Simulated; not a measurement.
# MnGa4: a faulty run and its cure

The input below was meant for crystalline MnGa4, with PBEsol, plane waves and PAW.

```yaml
crystal:
  lattice:
    - [-2.77186439, 2.77186439, 2.77186439]
    - [2.77186439, -2.77186439, 2.77186439]
    - [2.77186439, 2.77186439, -2.77186439]
  atoms:
    - { symbol: Mn, position: [0.0, 0.0, 0.0], spin: 0.65 }
    - { symbol: Ga, position: [0.0, 0.0, 0.5] }
    - { symbol: Ga, position: [0.0, 0.5, 0.0] }
    - { symbol: Ga, position: [0.5, 0.0, 0.0] }
    - { symbol: Ga, position: [0.5, 0.5, 0.5] }
basis:
  ecutwfc: 420
kpoints:
  mp_grid: { grid: [10, 10, 10] }
hamiltonian:
  xc: pbesol
scf:
  occupations: { method: fixed }
output:
  forces: true
  stress: true
  eigenvalues: true
  populations: true
magnetization:
  spin_polarized: true
```

Command:

```bash
dft run input.yaml --threads 1 --pin off --max-ram 2560MiB --backend cpu --events-out ev --progress --plain --runs-dir out
```

The program printed:

```text
Error: inconsistent input (scf.occupations.method, magnetization): a σ = 0 step fill (method: fixed, or a smearing width below the step floor) cannot realise an odd electron count (67) without a locked total moment — the per-k integer fill puts the same N_el/2 bands in each spin channel …
```

Task: What is the cause?
A. Lattice vectors converted from bohr twice
B. Starting moments far too small
C. Plain mixing at a large step in a long cell
D. A cutoff meant in rydberg typed as eV
E. Fixed occupations on a metal

Result: E. Without a lock, fixed occupations put as many bands into one spin channel as into the other, which a net moment or an odd electron count rules out, and in a metal no fixed count holds at every k-point. The cure is a smearing.

Mended input, as a difference (which also takes the starting moments of the reference run):

```diff
 crystal:
   atoms:
-    - { symbol: Mn, position: [0.0, 0.0, 0.0], spin: 0.65 }
+    - { symbol: Mn, position: [0.0, 0.0, 0.0], spin: 0.59 }
 scf:
-  occupations: { method: fixed }
+  occupations: { method: gaussian, width: 0.1 }
```

Result of the mended run: a pressure of -1.85 GPa, no gap, site moments (μB) Mn +0.59.

The mended run took 51 s on 1 thread of Intel(R) Xeon(R) Processor @ 2.50GHz (Skylake/Cascade Lake), with other jobs on the host, peak memory 0.57 GiB.